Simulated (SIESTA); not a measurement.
## SiO2 in SIESTA: the effect of functional

Crystal: SiO2.

```
Si O
1.0
     4.91497    0.00000    0.00000
    -2.45748    4.25649    0.00000
     0.00000    0.00000    5.43130
Si O
3 6
Direct
  0.46891 0.00000 0.33333
  0.00000 0.46891 0.66667
  0.53109 0.53109 0.00000
  0.85583 0.58661 0.88178
  0.73078 0.14417 0.54844
  0.41339 0.26922 0.21511
  0.14417 0.73078 0.45156
  0.58661 0.85583 0.11822
  0.26922 0.41339 0.78489
```

The cell comes from a database or a generator and needn't be the stable form of this composition.

Alike in all runs:

| Property | Result |
| --- | --- |
| Program | SIESTA 5.4.2 |
| Task | single point |
| Potentials or basis | PseudoDojo 0.4 standard (PBE files) |
| Basis | DZP (energy shift 0.003 Ry) |
| Grid cutoff | 800 Ry |
| Energy shift | 0.003 Ry |
| k mesh | 6 × 6 × 5 |
| Occupations | fermi-dirac, width 0.05 eV |
| Spin | no spin polarisation |

One run gave: gap on the mesh 6.03 eV; pressure 7.7 GPa; largest force 0.66 eV/Å. Which functional did it use?
A. optB88-vdW
B. VV10
C. PBE
D. vdW-DF-cx
E. vdW-DF-C09

C.

| functional | gap on the mesh (eV) | pressure (GPa) | largest force (eV/Å) |
| --- | --- | --- | --- |
| PBE | 6.03 | 7.7 | 0.66 |
| vdW-DF | 6.21 | 9.2 | 0.76 |
| vdW-DF2 | 6.01 | 11.0 | 0.83 |
| optB88-vdW | 6.02 | 7.1 | 0.73 |
| vdW-DF-C09 | 5.95 | 5.8 | 0.72 |
| vdW-DF-cx | 6.04 | 6.2 | 0.72 |
| VV10 | 5.81 | 8.4 | 0.81 |

Caveats: an odd mesh through Γ misses points on the zone boundary, where band edges often lie; the basis of atomic orbitals isn't converged, which shifts pressures, moduli and gaps; the potentials were made for another functional, which shifts forces and pressure (some runs); the non-local part is tabulated coarsely and may be off by about a percent (some runs).

Wall-clock times with 9 atoms in the input: PBE single point, 2 min; VV10 single point, 2.8 min; optB88-vdW single point, 3 min; vdW-DF-C09 single point, 3.1 min; vdW-DF-cx single point, 3.1 min; vdW-DF single point, 3.1 min; vdW-DF2 single point, 3.4 min. They ran on one thread of Arm Neoverse V1. Launch command of the longest: `siesta SiO2.fdf > SiO2.out 2>&1`. This isn't a like-for-like benchmark. The hosts were shared with other jobs.
